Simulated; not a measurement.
## MgSe: the effect of functional

MgSe:

```
CELL_PARAMETERS angstrom
4.30426 0.00000 0.00000
-2.15213 3.72760 0.00000
0.00000 0.00000 6.95041
ATOMIC_POSITIONS crystal
Se 0.33333 0.66667 0.37669
Se 0.66667 0.33333 0.87669
Mg 0.33333 0.66667 0.99831
Mg 0.66667 0.33333 0.49831
```

The cell comes from a database or a generator and needn't be the stable form of this composition.

The cell isn't the ideal one: volume scaled by 1.06.

Alike in all runs:

| Property | Result |
| --- | --- |
| Program | unnamed code |
| Task | single point |
| Potentials or basis | built-in PAW |
| k mesh | 7 × 7 × 4 |
| Occupations | fermi-dirac, width 0.05 eV |
| Spin | no spin polarisation |

| functional | cutoff | gap on the mesh (eV) | pressure (GPa) |
| --- | --- | --- | --- |
| LDA | 420 eV (not typed: the program's choice for these potentials) | 2.15 | -4.0 |
| PBEsol | 420 eV (not typed: the program's choice for these potentials) | 2.28 | -2.7 |
| r2SCAN | 500 eV (not typed: the program's choice for these potentials) | ? | ? |

Task: What does the run with functional r2SCAN give?

Result: gap on the mesh 3.09 eV; pressure -2.6 GPa.

Caveats: odd divisions of the mesh miss points on the zone boundary, where band edges often lie, so the gap on the mesh can be too wide; the PAW data sets come from PBE, with cores solved anew for the run's functional, which leaves a small shift of forces and pressure.

Runs at the PBE level aren't shown here.

Wall times with 4 atoms in the input: LDA single point, 5.1 s; PBEsol single point, 5.3 s; r2SCAN single point, 9.8 s. They ran on one thread of Intel Xeon at 2.3 GHz. Launch command: `dft run input.yaml --threads 1 --pin off --max-ram 3584MiB --backend cpu --events-out ev --progress --plain --runs-dir out`. Each time covers all that its run computed. The hosts were shared, so the times are rough. The program was a development build.
